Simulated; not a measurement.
input.yaml

```yaml
crystal:
  lattice:
    - [7.5878855742, 0.0, 0.0]
    - [0.0, 6.2354893669, 0.0]
    - [0.0, 0.0, 25.5408677788]
  atoms:
    - { symbol: Zn, position: [0.5, 0.9943873708, 0.3132235001] }
    - { symbol: Zn, position: [0.0, 0.9943873708, 0.3132235001] }
    - { symbol: S, position: [0.5, 0.6206126292, 0.3132235001] }
    - { symbol: S, position: [0.0, 0.6206126292, 0.3132235001] }
    - { symbol: Zn, position: [0.75, 0.4943873708, 0.3561044606] }
    - { symbol: Zn, position: [0.25, 0.4943873708, 0.3561044606] }
    - { symbol: S, position: [0.75, 0.1206126292, 0.3561044606] }
    - { symbol: S, position: [0.25, 0.1206126292, 0.3561044606] }
    - { symbol: Zn, position: [0.75, 0.9895385211, 0.4456758396] }
    - { symbol: Zn, position: [0.25, 0.9895385211, 0.4456758396] }
    - { symbol: S, position: [0.75, 0.6119560656, 0.4448716163] }
    - { symbol: S, position: [0.25, 0.6119560656, 0.4448716163] }
    - { symbol: Zn, position: [0.0, 0.4341862157, 0.4668490089] }
    - { symbol: Zn, position: [0.5, 0.4341862157, 0.4668490089] }
    - { symbol: S, position: [0.0, 0.0927715121, 0.4900668642] }
    - { symbol: S, position: [0.5, 0.0927715121, 0.4900668642] }
    - { symbol: S, position: [0.25, 0.2634788639, 0.6059595592] }
    - { symbol: F, position: [0.44720771, 0.3447969381, 0.6059595592] }
    - { symbol: F, position: [0.05279229, 0.1821607897, 0.6059595592] }
    - { symbol: F, position: [0.3168246749, 0.0234993772, 0.6059595592] }
    - { symbol: F, position: [0.1831753251, 0.5034583506, 0.6059595592] }
    - { symbol: F, position: [0.25, 0.2634788639, 0.544097918] }
    - { symbol: F, position: [0.25, 0.2634788639, 0.6678212005] }
basis:
  ecutwfc: 420
kpoints:
  mp_grid: { grid: [2, 3, 1] }
hamiltonian:
  xc: pbe
  dispersion: d3bj
scf:
  occupations: { method: gaussian, width: 0.05 }
output:
  forces: true
  eigenvalues: true
  write_density: true
  write_potential: true
  elf: true
  volumetric_format: npy
relax:
  adjacent_minimum: "off"
  f_tol: 0.04
  max_steps: 100
  constraints: [{ sites: [0, 1, 2, 3, 4, 5, 6, 7] }]
efield:
  axis: 3
  dipole_correction: true
  ramp_width: 0.04
```

Command:
```bash
dft run input.yaml --threads 4 --pin off --max-ram 10240MiB --backend cpu --events-out ev --progress --plain --runs-dir out
```

The calculation used an electronic-structure code, DFT PBE+D3(BJ), scalar-relativistic, plane waves, PAW.

From the run's log, abridged:

```
Pseudopotentials: kind: paw
Pseudopotential: Zn, paw, valence charge 12, recommended cutoff 420 eV (normal)
Pseudopotential: S, paw, valence charge 6, recommended cutoff 420 eV (normal)
Pseudopotential: F, paw, valence charge 7, recommended cutoff 420 eV (normal)
Functional definition: PBE
Crystal: 23 atoms, lattice volume = 1208.445 Å³
Basis set: ecut = 420 eV, 23713 PW (Γ), exchange–correlation on 108×90×360 points (8 copies of the dense FFT grid, shifted against one another)
Bands: 119, of which v1, the nominal top of the filled ones, is band 96 counted from 1 (95 counted from 0)
Symmetry: 1 space group operations
Space group: P1 (ITA 1), of the structure as read, at distance tolerance 1.1e-4 Å
k-points: 4 of 6 (time reversal used)
Initial density: superposition of atomic densities (neutral atoms: chi_scale 0, normalization atom), corrected by the library's trained network
Initial wavefunctions: pseudopotential atomic-orbital guess
Functional: x = pbe(κ = 0.804, μ = 0.21951497), c = pbe(β = 0.06672455)
SCF iter   1: F=—  HF=-39529.746975 eV  |F-HF|=—  |Δ(HF+E_count)|=         —  Δρ=3.62e-3  dr2=4.90e-1  ethr=1.77e-3  p=-0.637 e·Å  D=-9.54e-2 V/Å  ΔV_dip=2.44 eV  dr2_dipole=1.39e-1  V_vac-E_F(+/−)=6.68/4.24 eV  ⟨swp⟩=8.2  Hψ=2440  notcnv=0  defer=45
efield: sawtooth ramp at fractional position 0.9705 (placed from the atoms, in the widest stretch of the axis that holds none; the zero of the levels goes with the place), width 0.0400; the density the first Hamiltonian is built on has a dipole p = -0.637 e·Å; the dipole correction subtracts the counter field D = -9.54e-2 V/Å, which shifts the + side's vacuum level by +2.44 eV against the − side's; the planar-averaged density in the ramp window peaks in size at 7.6e-6 e/Å³
SCF iter   2: F=—  HF=-39529.529998 eV  |F-HF|=—  |Δ(HF+E_count)|=   2.17e-1  Δρ=1.94e-3  dr2=1.18e-1  ethr=2.55e-4  p=-0.283 e·Å  D=-4.24e-2 V/Å  ΔV_dip=1.08 eV  dr2_dipole=3.44e-3  V_vac-E_F(+/−)=5.47/4.39 eV  ⟨swp⟩=3.0  Hψ=923  notcnv=0  defer=62
SCF iter   3: F=—  HF=-39529.479631 eV  |F-HF|=—  |Δ(HF+E_count)|=   5.04e-2  Δρ=9.80e-4  dr2=2.35e-2  ethr=6.13e-5  p=-0.175 e·Å  D=-2.62e-2 V/Å  ΔV_dip=0.67 eV  dr2_dipole=6.90e-3  V_vac-E_F(+/−)=4.99/4.32 eV  ⟨swp⟩=2.5  Hψ=913  notcnv=0  defer=64
SCF iter   4: F=—  HF=-39529.471395 eV  |F-HF|=—  |Δ(HF+E_count)|=   8.24e-3  Δρ=4.67e-4  dr2=2.75e-3  ethr=1.23e-5  p=-0.073 e·Å  D=-1.09e-2 V/Å  ΔV_dip=0.28 eV  dr2_dipole=5.09e-5  V_vac-E_F(+/−)=4.65/4.37 eV  ⟨swp⟩=2.0  Hψ=791  notcnv=0  defer=64
SCF iter   5: F=—  HF=-39529.471579 eV  |F-HF|=—  |Δ(HF+E_count)|=   1.84e-4  Δρ=2.48e-4  dr2=4.99e-4  ethr=1.43e-6  p=-0.066 e·Å  D=-9.88e-3 V/Å  ΔV_dip=0.25 eV  dr2_dipole=1.19e-5  V_vac-E_F(+/−)=4.61/4.36 eV  ⟨swp⟩=2.0  Hψ=838  notcnv=0  defer=64
SCF iter   6: F=—  HF=-39529.471468 eV  |F-HF|=—  |Δ(HF+E_count)|=   1.11e-4  Δρ=7.46e-5  dr2=4.63e-5  ethr=2.60e-7  p=-0.067 e·Å  D=-1.01e-2 V/Å  ΔV_dip=0.26 eV  dr2_dipole=8.01e-8  V_vac-E_F(+/−)=4.61/4.36 eV  ⟨swp⟩=2.0  Hψ=736  notcnv=0  defer=64
SCF iter   7: F=-39529.471498 eV  HF=-39529.471498 eV  |F-HF|=4.04e-7  |Δ(HF+E_count)|=   2.93e-5  Δρ=2.10e-5  dr2=3.99e-6  ethr=2.08e-8  p=-0.068 e·Å  D=-1.01e-2 V/Å  ΔV_dip=0.26 eV  dr2_dipole=6.38e-8  V_vac-E_F(+/−)=4.62/4.36 eV  ⟨swp⟩=32.2  Hψ=5965  notcnv=0
SCF 1 converged in 7 iterations: F = -39529.471498 eV  dr2 = 3.99e-6
relax step   1: F+E_penalty+E_count = -39529.47149806 eV  Δ(F+E_penalty+E_count) = +0.000e0 eV  max|allowed force component| = 7.550e-1 eV/Å  Δτ_max = 0.0000 Å  (7 SCF iters, dr2 threshold 4.00e-5 eV, accepted)
Initial density: handed on by an earlier stage of this run
Initial wavefunctions: those handed on with the density
SCF iter   1: F=—  HF=-39529.882993 eV  |F-HF|=—  |Δ(HF+E_count)|=         —  Δρ=1.82e-2  dr2=7.50e-1  ethr=3.91e-4  p=-0.068 e·Å  D=-1.01e-2 V/Å  ΔV_dip=0.26 eV  dr2_dipole=2.27e-4  V_vac-E_F(+/−)=4.62/4.36 eV  ⟨swp⟩=1.0  Hψ=1959  notcnv=0  defer=63
efield: sawtooth ramp at fractional position 0.9705 (handed on by an earlier solve), width 0.0400; the density the first Hamiltonian is built on has a dipole p = -0.068 e·Å; the dipole correction subtracts the counter field D = -1.01e-2 V/Å, which shifts the + side's vacuum level by +0.26 eV against the − side's; the planar-averaged density in the ramp window peaks in size at 1.3e-6 e/Å³
SCF iter   2: F=—  HF=-39529.832990 eV  |F-HF|=—  |Δ(HF+E_count)|=   5.00e-2  Δρ=8.76e-3  dr2=1.50e-1  ethr=3.90e-4  p=-0.080 e·Å  D=-1.20e-2 V/Å  ΔV_dip=0.31 eV  dr2_dipole=5.22e-5  V_vac-E_F(+/−)=4.65/4.35 eV  ⟨swp⟩=3.0  Hψ=822  notcnv=0  defer=63
SCF iter   3: F=—  HF=-39529.862261 eV  |F-HF|=—  |Δ(HF+E_count)|=   2.93e-2  Δρ=2.06e-3  dr2=2.38e-2  ethr=7.82e-5  p=-0.092 e·Å  D=-1.38e-2 V/Å  ΔV_dip=0.35 eV  dr2_dipole=6.54e-6  V_vac-E_F(+/−)=4.70/4.35 eV  ⟨swp⟩=2.5  Hψ=883  notcnv=0  defer=63
SCF iter   4: F=—  HF=-39529.857809 eV  |F-HF|=—  |Δ(HF+E_count)|=   4.45e-3  Δρ=5.69e-4  dr2=1.25e-3  ethr=1.24e-5  p=-0.087 e·Å  D=-1.31e-2 V/Å  ΔV_dip=0.33 eV  dr2_dipole=2.50e-7  V_vac-E_F(+/−)=4.68/4.35 eV  ⟨swp⟩=2.8  Hψ=957  notcnv=0  defer=64
SCF iter   5: F=—  HF=-39529.858021 eV  |F-HF|=—  |Δ(HF+E_count)|=   2.13e-4  Δρ=1.50e-4  dr2=1.58e-4  ethr=6.52e-7  p=-0.087 e·Å  D=-1.30e-2 V/Å  ΔV_dip=0.33 eV  dr2_dipole=4.25e-9  V_vac-E_F(+/−)=4.68/4.35 eV  ⟨swp⟩=2.0  Hψ=711  notcnv=0  defer=64
SCF iter   6: F=-39529.857990 eV  HF=-39529.857986 eV  |F-HF|=3.73e-6  |Δ(HF+E_count)|=   3.53e-5  Δρ=4.52e-5  dr2=1.01e-5  ethr=1.86e-8  p=-0.087 e·Å  D=-1.30e-2 V/Å  ΔV_dip=0.33 eV  dr2_dipole=3.00e-8  V_vac-E_F(+/−)=4.68/4.35 eV  ⟨swp⟩=24.2  Hψ=5201  notcnv=0
SCF 2 converged in 6 iterations: F = -39529.857990 eV  dr2 = 1.01e-5
relax step   2: F+E_penalty+E_count = -39529.85798988 eV  Δ(F+E_penalty+E_count) = -3.865e-1 eV  max|allowed force component| = 4.262e-1 eV/Å  Δτ_max = 0.1948 Å  (6 SCF iters, dr2 threshold 3.56e-5 eV, accepted)
SCF iter   1: F=—  HF=-39529.991162 eV  |F-HF|=—  |Δ(HF+E_count)|=         —  Δρ=1.65e-2  dr2=5.76e-1  ethr=2.70e-3  p=-0.087 e·Å  D=-1.30e-2 V/Å  ΔV_dip=0.33 eV  dr2_dipole=2.82e-4  V_vac-E_F(+/−)=4.68/4.35 eV  ⟨swp⟩=4.8  Hψ=1453  notcnv=0  defer=12
efield: sawtooth ramp at fractional position 0.9705 (handed on by an earlier solve), width 0.0400; the density the first Hamiltonian is built on has a dipole p = -0.087 e·Å; the dipole correction subtracts the counter field D = -1.30e-2 V/Å, which shifts the + side's vacuum level by +0.33 eV against the − side's; the planar-averaged density in the ramp window peaks in size at 5.5e-6 e/Å³
SCF iter   2: F=—  HF=-39529.963263 eV  |F-HF|=—  |Δ(HF+E_count)|=   2.79e-2  Δρ=7.94e-3  dr2=1.16e-1  ethr=3.00e-4  p=-0.101 e·Å  D=-1.51e-2 V/Å  ΔV_dip=0.39 eV  dr2_dipole=7.13e-6  V_vac-E_F(+/−)=4.72/4.34 eV  ⟨swp⟩=3.0  Hψ=951  notcnv=0  defer=56
   ...
SCF iter   4: F=—  HF=-39530.183571 eV  |F-HF|=—  |Δ(HF+E_count)|=   2.81e-4  Δρ=1.36e-4  dr2=6.92e-5  ethr=6.84e-7  p=-0.105 e·Å  D=-1.57e-2 V/Å  ΔV_dip=0.40 eV  dr2_dipole=5.66e-9  V_vac-E_F(+/−)=4.78/4.37 eV  ⟨swp⟩=3.0  Hψ=712  notcnv=0  defer=64
SCF iter   5: F=—  HF=-39530.183777 eV  |F-HF|=—  |Δ(HF+E_count)|=   2.06e-4  Δρ=2.23e-5  dr2=3.22e-6  ethr=3.60e-8  p=-0.105 e·Å  D=-1.57e-2 V/Å  ΔV_dip=0.40 eV  dr2_dipole=8.04e-9  V_vac-E_F(+/−)=4.78/4.37 eV  ⟨swp⟩=2.0  Hψ=706  notcnv=0  defer=64
SCF iter   6: F=—  HF=-39530.183777 eV  |F-HF|=—  |Δ(HF+E_count)|=   1.27e-7  Δρ=8.23e-6  dr2=3.62e-7  ethr=1.68e-9  p=-0.105 e·Å  D=-1.57e-2 V/Å  ΔV_dip=0.40 eV  dr2_dipole=1.66e-9  V_vac-E_F(+/−)=4.78/4.37 eV  ⟨swp⟩=2.0  Hψ=781  notcnv=0  defer=64
SCF iter   7: F=-39530.183777 eV  HF=-39530.183777 eV  |F-HF|=1.81e-8  |Δ(HF+E_count)|=   1.90e-7  Δρ=2.48e-6  dr2=4.17e-8  ethr=5.21e-11  p=-0.105 e·Å  D=-1.57e-2 V/Å  ΔV_dip=0.40 eV  dr2_dipole=9.67e-11  V_vac-E_F(+/−)=4.78/4.37 eV  ⟨swp⟩=19.2  Hψ=4167  notcnv=0
SCF 17 converged in 7 iterations: F = -39530.183777 eV  dr2 = 4.17e-8
relax step  17: F+E_penalty+E_count = -39530.18377733 eV  Δ(F+E_penalty+E_count) = -2.931e-4 eV  max|allowed force component| = 3.229e-2 eV/Å  Δτ_max = 0.0627 Å  (7 SCF iters, accepted)
SCF iter   1: F=—  HF=-39530.183484 eV  |F-HF|=—  |Δ(HF+E_count)|=         —  Δρ=7.16e-3  dr2=9.75e-2  ethr=4.96e-4  p=-0.105 e·Å  D=-1.57e-2 V/Å  ΔV_dip=0.40 eV  dr2_dipole=3.65e-8  V_vac-E_F(+/−)=4.78/4.37 eV  ⟨swp⟩=4.0  Hψ=1406  notcnv=0  defer=63
efield: sawtooth ramp at fractional position 0.9705 (handed on by an earlier solve), width 0.0400; the density the first Hamiltonian is built on has a dipole p = -0.105 e·Å; the dipole correction subtracts the counter field D = -1.57e-2 V/Å, which shifts the + side's vacuum level by +0.40 eV against the − side's; the planar-averaged density in the ramp window peaks in size at 2.9e-6 e/Å³
SCF iter   2: F=—  HF=-39530.179604 eV  |F-HF|=—  |Δ(HF+E_count)|=   3.88e-3  Δρ=3.46e-3  dr2=2.04e-2  ethr=5.08e-5  p=-0.105 e·Å  D=-1.57e-2 V/Å  ΔV_dip=0.40 eV  dr2_dipole=1.47e-7  V_vac-E_F(+/−)=4.78/4.37 eV  ⟨swp⟩=2.2  Hψ=924  notcnv=0  defer=63
SCF iter   3: F=—  HF=-39530.184509 eV  |F-HF|=—  |Δ(HF+E_count)|=   4.90e-3  Δρ=6.83e-4  dr2=2.69e-3  ethr=1.06e-5  p=-0.104 e·Å  D=-1.56e-2 V/Å  ΔV_dip=0.40 eV  dr2_dipole=3.19e-7  V_vac-E_F(+/−)=4.77/4.38 eV  ⟨swp⟩=2.0  Hψ=801  notcnv=0  defer=63
SCF iter   4: F=—  HF=-39530.183933 eV  |F-HF|=—  |Δ(HF+E_count)|=   5.76e-4  Δρ=1.90e-4  dr2=1.27e-4  ethr=1.40e-6  p=-0.105 e·Å  D=-1.57e-2 V/Å  ΔV_dip=0.40 eV  dr2_dipole=1.99e-8  V_vac-E_F(+/−)=4.78/4.38 eV  ⟨swp⟩=3.0  Hψ=805  notcnv=0  defer=63
SCF iter   5: F=—  HF=-39530.183952 eV  |F-HF|=—  |Δ(HF+E_count)|=   1.93e-5  Δρ=3.38e-5  dr2=8.45e-6  ethr=6.62e-8  p=-0.105 e·Å  D=-1.57e-2 V/Å  ΔV_dip=0.40 eV  dr2_dipole=1.69e-8  V_vac-E_F(+/−)=4.78/4.38 eV  ⟨swp⟩=2.0  Hψ=705  notcnv=0  defer=63
SCF iter   6: F=—  HF=-39530.184136 eV  |F-HF|=—  |Δ(HF+E_count)|=   1.83e-4  Δρ=1.20e-5  dr2=7.29e-7  ethr=4.40e-9  p=-0.105 e·Å  D=-1.57e-2 V/Å  ΔV_dip=0.40 eV  dr2_dipole=2.47e-9  V_vac-E_F(+/−)=4.78/4.38 eV  ⟨swp⟩=2.0  Hψ=742  notcnv=0  defer=63
SCF iter   7: F=—  HF=-39530.184136 eV  |F-HF|=—  |Δ(HF+E_count)|=   4.60e-7  Δρ=4.36e-6  dr2=1.23e-7  ethr=5.21e-11  p=-0.105 e·Å  D=-1.57e-2 V/Å  ΔV_dip=0.40 eV  dr2_dipole=5.42e-10  V_vac-E_F(+/−)=4.78/4.38 eV  ⟨swp⟩=19.5  Hψ=4324  notcnv=0
SCF iter   8: F=-39530.184136 eV  HF=-39530.184136 eV  |F-HF|=1.73e-8  |Δ(HF+E_count)|=   3.97e-8  Δρ=1.59e-6  dr2=1.63e-8  ethr=5.21e-11  p=-0.105 e·Å  D=-1.57e-2 V/Å  ΔV_dip=0.40 eV  dr2_dipole=2.25e-12  V_vac-E_F(+/−)=4.78/4.38 eV  ⟨swp⟩=11.5  Hψ=3353  notcnv=0
SCF 18 converged in 8 iterations: F = -39530.184136 eV  dr2 = 1.63e-8
relax step  18: F+E_penalty+E_count = -39530.18413613 eV  Δ(F+E_penalty+E_count) = -3.588e-4 eV  max|allowed force component| = 2.990e-2 eV/Å  Δτ_max = 0.0830 Å  (8 SCF iters, accepted)
WARN: The output density's exchange-correlation potential varies sharply where the density is thin. Do not read a vacuum level from v_tot or v_xc, or from such a field of the output density. On a cell that repeats whose density bears no net charge and no dipole along the vacuum's axis use v_es (v_loc + v_h of the components); under efield.dipole_correction with no amplitude use v_es + v_field, which holds any external_charges[].barrier, or the levels of the report's work_function block, which leave it out; under a non-zero efield.amplitude the vacuum is tilted and has no level; on a cell that repeats and bears such a dipole with no correction it is tilted too, and efield.dipole_correction wi ...
SCF converged after 8 iterations
Free energy (F): -39530.184136 eV
Harris-Foulkes:  -39530.184136 eV  (|F-HF|=1.73e-8)
Internal energy: -39530.184136 eV  (E = F + TS)
E sigma→0 (E₀):  -39530.184136 eV
Fermi energy:    -1.011579 eV
Dipole field:    D = -0.015662 V/Å  (p = -0.104592 e·Å, saw-weighted, corrected)
Work function:   Φ+ = 4.7754 eV   Φ− = 4.3754 eV
Levels:          The Fermi level and band energies are counted from a zero that moves with the ramp; work functions are not
--- Per-component energies (eV) ---
  E_band       = -1748.705530
  E_kinetic    = 3254.495192
  E_local      = -133538.715310  (includes V_loc(G=0)·N_el)
  E_nonlocal   = 5605.944404
  E_hartree    = 64179.880376
  E_xc         = -2444.643876
  E_vxc        = -1809.300862  (∫ρ·V_xc dr)
  E_paw        = -21229.899717  (= ΣΔE_a)
  E_vpaw       = -3618.221928  (= ΣTr[D̂ρ^β])
  E_aug_tail   = 0.009620  (compensation charges beyond the density's cutoff)
  E_efield     = 0.000819  (sawtooth field / dipole correction)
  E_vefield    = -2.672495  (∫n·V_field dr)
  E_ewald      = 44646.577122
  E_disp       = -3.832767  (pairwise vdW)
  E_smearing   =  0.000000  (= −TS)
--- Forces (eV/Å), atoms counted from 1 ---
  atom   1  Zn    -0.00171753    -0.94977903     1.21641419
  atom   2  Zn     0.00217157    -0.95009997     1.21721202
  atom   3  S      0.00748153     0.26098779    -0.34112582
  atom   4  S     -0.00802243     0.26076936    -0.34057681
  atom   5  Zn    -0.00058106     0.58730873    -0.32007693
  atom   6  Zn     0.00043806     0.57737266    -0.35270303
  atom   7  S     -0.00187406     0.10468788    -0.53907452
  atom   8  S      0.00008345     0.10557973    -0.53907186
  atom   9  Zn    -0.00055608    -0.00125217    -0.00008045
  atom  10  Zn     0.00076420     0.00018218     0.00015153
  atom  11  S      0.00052384    -0.00105409    -0.00026183
  atom  12  S     -0.00057187    -0.00036182    -0.00026462
  atom  13  Zn    -0.00213420     0.00204554    -0.00051410
  atom  14  Zn     0.00199976     0.00069928     0.00001461
  atom  15  S      0.00101710    -0.00093491     0.00087729
  atom  16  S     -0.00067425    -0.00001671    -0.00049709
  atom  17  S      0.00056366     0.00183359    -0.00844863
  atom  18  F     -0.02502269     0.00314796     0.02193629
  atom  19  F      0.02453649    -0.00502088    -0.01632109
  atom  20  F     -0.00971548     0.02990279    -0.00224976
  atom  21  F      0.00868281    -0.02925222     0.00339244
  atom  22  F     -0.01742065    -0.01617469     0.01167982
  atom  23  F      0.02002983     0.01950695    -0.01040851
--- Band table (eV) ---
  k-point 0: bands = ["-31.4617", "-28.4487", "-28.4313", "-28.4237", "-27.2314", "-27.2031", "-16.8390", "-14.9823", "-14.5131", "-14.4278", "-14.1141", "-13.8009", "-13.6054", "-13.3493", "-13.1315", "-12.8117", "-12.7587", "-12.7144", "-9.7850", "-9.7816", "-9.7441", "-9.4479", "-9.4152", "-8.5781", "-8.5414", "-8.5170", "-8.4748", "-8.4490", "-8.4208", "-8.3650", "-8.3613", "-8.3447", "-8.2853", "-8.2811", "-8.2791", "-8.2627", "-8.2591", "-8.2300", "-8.2134", "-8.2079", "-8.1810", "-8.1783", "-8.1548", "-8.0281", "-7.9805", "-7.9381", "-7.8878", "-7.8790", "-7.8741", "-7.8482", "-7.8420", "-7.7677", "-7.7545", "-7.7270", "-7.7193", "-7.7139", "-7.7063", "-7.6866", "-7.6748", "-7.6659",  ...
  k-point 1: bands = ["-31.4607", "-28.4492", "-28.4333", "-28.4268", "-27.2309", "-27.1991", "-16.8269", "-14.8209", "-14.5473", "-14.3471", "-14.1830", "-13.9025", "-13.5933", "-13.4364", "-13.1160", "-12.8124", "-12.7583", "-12.7512", "-9.7852", "-9.7660", "-9.7522", "-9.4449", "-9.3771", "-8.5782", "-8.5592", "-8.5400", "-8.5092", "-8.5053", "-8.4174", "-8.4156", "-8.4100", "-8.3708", "-8.3334", "-8.3125", "-8.2587", "-8.2423", "-8.2369", "-8.2304", "-8.2221", "-8.2038", "-8.1840", "-8.1756", "-8.1618", "-8.0429", "-8.0054", "-7.9573", "-7.9506", "-7.8966", "-7.8842", "-7.8602", "-7.8584", "-7.8307", "-7.8196", "-7.8144", "-7.7427", "-7.7337", "-7.7132", "-7.7082", "-7.7058", "-7.6600",  ...
  k-point 2: bands = ["-31.4616", "-28.4487", "-28.4316", "-28.4238", "-27.2312", "-27.2029", "-16.8374", "-14.7367", "-14.7302", "-14.3250", "-14.3247", "-13.6902", "-13.6878", "-13.2426", "-13.2419", "-12.8117", "-12.7669", "-12.7143", "-9.7858", "-9.7814", "-9.7450", "-9.4458", "-9.4038", "-8.5667", "-8.5653", "-8.5188", "-8.5182", "-8.3888", "-8.3885", "-8.3545", "-8.3524", "-8.3364", "-8.3361", "-8.2842", "-8.2836", "-8.2645", "-8.2642", "-8.2373", "-8.2370", "-8.2144", "-8.2141", "-8.1859", "-8.1837", "-8.0256", "-8.0247", "-7.9130", "-7.9125", "-7.8582", "-7.8557", "-7.8442", "-7.8438", "-7.7856", "-7.7745", "-7.7722", "-7.7651", "-7.7123", "-7.6787", "-7.6639", "-7.6509", "-7.6506",  ...
  k-point 3: bands = ["-31.4607", "-28.4492", "-28.4334", "-28.4269", "-27.2308", "-27.1989", "-16.8254", "-14.6050", "-14.5983", "-14.3741", "-14.3728", "-13.7488", "-13.7478", "-13.2832", "-13.2825", "-12.8123", "-12.7664", "-12.7512", "-9.7861", "-9.7658", "-9.7532", "-9.4395", "-9.3690", "-8.5749", "-8.5731", "-8.5176", "-8.5171", "-8.4406", "-8.4397", "-8.3961", "-8.3958", "-8.3574", "-8.3567", "-8.2870", "-8.2863", "-8.2786", "-8.2782", "-8.2622", "-8.2617", "-8.2138", "-8.2135", "-8.1877", "-8.1861", "-8.0441", "-8.0428", "-7.9649", "-7.9616", "-7.9213", "-7.9207", "-7.8323", "-7.8308", "-7.8226", "-7.8180", "-7.7758", "-7.7681", "-7.7386", "-7.7378", "-7.7105", "-7.7067", "-7.6841",  ...
--- Relaxed structure (18 steps of the walk, 18 accepted, 0 SCFs on fresh bases) ---
  F+E_penalty+E_count = -39530.18413613 eV   max|allowed force component| = 2.990e-2 eV/Å
  atoms:
    - { symbol: Zn, position: [0.5, 0.99438737, 0.31322350] }
    - { symbol: Zn, position: [0.0, 0.99438737, 0.31322350] }
    - { symbol: S, position: [0.5, 0.62061262, 0.31322350] }
    - { symbol: S, position: [0.0, 0.62061262, 0.31322350] }
    - { symbol: Zn, position: [0.74999999, 0.49438737, 0.3561044606] }
    - { symbol: Zn, position: [0.25, 0.49438737, 0.3561044606] }
    - { symbol: S, position: [0.74999999, 0.12061262, 0.3561044606] }
    - { symbol: S, position: [0.25, 0.12061262, 0.3561044606] }
    - { symbol: Zn, position: [0.74977361, 0.98911495, 0.44571589] }
    - { symbol: Zn, position: [0.24989296, 0.98933401, 0.44584168] }
    - { symbol: S, position: [0.74987552, 0.61198311, 0.44501617] }
    - { symbol: S, position: [0.24995500, 0.61234918, 0.44442892] }
    - { symbol: Zn, position: [0.00028145, 0.43451392, 0.46690442] }
    - { symbol: Zn, position: [0.49955520, 0.43441331, 0.46693961] }
    - { symbol: S, position: [-0.00031625, 0.09295978, 0.49005094] }
    - { symbol: S, position: [0.49997591, 0.09292127, 0.49015470] }
    - { symbol: S, position: [0.23541393, 0.42580416, 0.63091999] }
    - { symbol: F, position: [0.44511369, 0.42653663, 0.63558464] }
    - { symbol: F, position: [0.02577781, 0.42659294, 0.62574357] }
    - { symbol: F, position: [0.24123827, 0.18615533, 0.60967814] }
    - { symbol: F, position: [0.22967776, 0.66681030, 0.65190592] }
    - { symbol: F, position: [0.25125321, 0.51430369, 0.57210216] }
    - { symbol: F, position: [0.21947414, 0.33916700, 0.68942191] }
```

The relaxation met its thresholds.

It took 3.8 min on 4 threads of Intel(R) Xeon(R) 6975P-C (Granite Rapids), on a shared host, peak memory 2.5 GiB.